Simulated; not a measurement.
# An input for TaC

We look at TaC: an experimental structure (space group Fm-3m), with 2 atoms per cell. Source: COD entry 9008731; the sample's temperature and pressure aren't taken into account, and it need not be the stable phase.

All numbers below come from an electronic-structure code, DFT, PBE, PAW, plane waves, scalar-relativistic.

```yaml
crystal:
  lattice:
    - [0.0, 2.227, 2.227]
    - [2.227, 0.0, 2.227]
    - [2.227, 2.227, 0.0]
  atoms:
    - { symbol: Ta, position: [0.0, 0.0, 0.0] }
    - { symbol: C, position: [0.5, 0.5, 0.5] }
hamiltonian:
  xc: pbe
  pseudopotentials: { kind: paw }
basis:
  ecutwfc: 420
kpoints:
  mp_grid: { grid: [12, 12, 12] }
scf:
  occupations: { method: fermi_dirac, width: 0.1 }
  lower_state_search: "off"
  algorithm: density_mixing
  max_iter: 100
  mixing: { algorithm: anderson, ndim: 8, beta: 3.0 }
output:
  forces: true
  stress: true
```

The run was started with:
```sh
dft run input.yaml --threads 2 --pin off --max-ram 5120MiB --backend cpu --events-out ev --progress --plain --runs-dir out
```

Machine: 2 threads of Arm Neoverse V2, with other jobs on the host.

Q: Does the program run this input?

A: No, it refuses it: invalid value for `scf.mixing.beta`: must be finite and in (0, 1]; got 3

Q: What has to change?

A: The setting at fault is “Anderson, β 3.0, history 8”: with the default settings (MSR1 mixing, preconditioner none) the same cell converges in 6 iterations, with no gap on the k-mesh. Changes that cure it: β lowered to 0.75 (5 iterations).
